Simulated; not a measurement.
Geometry optimisation: input, command and trajectory.

```yaml
crystal:
  lattice:
    - [3.5746680456, 0.0, 0.0]
    - [0.0, 2.2355770756, 2.971338416]
    - [0.0, -2.2355770756, 2.971338416]
  atoms:
    - { symbol: "Y", position: [0.0, 0.0030677932, 0.0030677932] }
    - { symbol: Ni, position: [0.5, 0.6142750671, 0.6142750671] }
    - { symbol: C, position: [0.5, 0.4546566419, 0.1510004978] }
    - { symbol: C, position: [0.5, 0.1510004978, 0.4546566419] }
basis:
  ecutwfc: 420
kpoints:
  mp_grid: { grid: [12, 12, 12] }
hamiltonian:
  xc: pbe
scf:
  occupations: { method: gaussian, width: 0.1 }
output:
  forces: true
  stress: true
  eigenvalues: true
relax:
  adjacent_minimum: "off"
  f_tol: 0.01
  max_steps: 30
  cell: { stress_tol: 0.1, fix: [volume] }
```

```bash
dft run input.yaml --threads 1 --pin off --max-ram 2560MiB --backend cpu --events-out ev --progress --plain --runs-dir out
```

The calculation used DFT PBE, scalar-relativistic, plane waves, PAW.

The volume is held at 0.97 times that of the relaxed cell.

Of 7 frames 6 are shown, positions in Å and forces in eV/Å; the SCF threshold varies from step to step. Steps run on the plane waves of an earlier cell, with a Pulay correction in the pressure. The basis is chosen afresh for the last frame, the zero of the energies, and at times for earlier ones too; energy and pressure step there, also at an unchanged geometry. Spin polarisation was left out; whether the Ni atoms would carry moments isn't shown by this run.

```xyz
4
Lattice="3.5747 0.0000 0.0000 0.0000 2.2356 2.9713 0.0000 -2.2356 2.9713" Properties=species:S:1:pos:R:3:forces:R:3 pbc="T T T" step=1 free_energy_over_end_meV_per_atom=1.29 pressure_GPa=5.92
Y     0.0000    0.0000    0.0182    0.0000    0.0000   -0.0175
Ni    1.7873    0.0000    3.6504    0.0000    0.0000    0.0118
C     1.7873    0.6788    1.7996    0.0000    0.4430    0.0029
C     1.7873   -0.6788    1.7996    0.0000   -0.4430    0.0029
4
Lattice="3.5553 0.0000 0.0000 0.0000 2.2431 2.9775 0.0000 -2.2431 2.9775" Properties=species:S:1:pos:R:3:forces:R:3 pbc="T T T" step=2 free_energy_over_end_meV_per_atom=0.18 pressure_GPa=5.16
Y     0.0000    0.0000    0.0154    0.0000    0.0000    0.0186
Ni    1.7777    0.0000    3.6584    0.0000    0.0000   -0.0296
C     1.7777    0.6825    1.8045    0.0000    0.1808    0.0055
C     1.7777   -0.6825    1.8045    0.0000   -0.1808    0.0055
4
Lattice="3.5475 0.0000 0.0000 0.0000 2.2451 2.9814 0.0000 -2.2451 2.9814" Properties=species:S:1:pos:R:3:forces:R:3 pbc="T T T" step=3 free_energy_over_end_meV_per_atom=0.02 pressure_GPa=4.78
Y     0.0000    0.0000    0.0195    0.0000    0.0000   -0.0194
Ni    1.7738    0.0000    3.6605    0.0000    0.0000   -0.0243
C     1.7738    0.6849    1.8063    0.0000    0.0239    0.0218
C     1.7738   -0.6849    1.8063    0.0000   -0.0239    0.0218
4
Lattice="3.5484 0.0000 0.0000 0.0000 2.2451 2.9807 0.0000 -2.2451 2.9807" Properties=species:S:1:pos:R:3:forces:R:3 pbc="T T T" step=4 free_energy_over_end_meV_per_atom=0.01 pressure_GPa=4.76
Y     0.0000    0.0000    0.0176    0.0000    0.0000    0.0037
Ni    1.7742    0.0000    3.6599    0.0000    0.0000   -0.0233
C     1.7742    0.6852    1.8066    0.0000   -0.0050    0.0098
C     1.7742   -0.6852    1.8066    0.0000    0.0050    0.0098
4
Lattice="3.5486 0.0000 0.0000 0.0000 2.2450 2.9806 0.0000 -2.2450 2.9806" Properties=species:S:1:pos:R:3:forces:R:3 pbc="T T T" step=5 free_energy_over_end_meV_per_atom=0.01 pressure_GPa=4.77
Y     0.0000    0.0000    0.0181    0.0000    0.0000   -0.0010
Ni    1.7743    0.0000    3.6581    0.0000    0.0000    0.0182
C     1.7743    0.6853    1.8072    0.0000    0.0123   -0.0086
C     1.7743   -0.6853    1.8072    0.0000   -0.0123   -0.0086
4
Lattice="3.5490 0.0000 0.0000 0.0000 2.2448 2.9806 0.0000 -2.2448 2.9806" Properties=species:S:1:pos:R:3:forces:R:3 pbc="T T T" step=7 free_energy_over_end_meV_per_atom=0.00 pressure_GPa=4.77
Y     0.0000    0.0000    0.0180    0.0000    0.0000    0.0000
Ni    1.7745    0.0000    3.6587    0.0000    0.0000   -0.0001
C     1.7745    0.6853    1.8069    0.0000    0.0002    0.0001
C     1.7745   -0.6853    1.8069    0.0000   -0.0002    0.0001
```

It took 3.3 min on 1 thread of Arm Neoverse V2 (shared host), peak memory 0.59 GiB.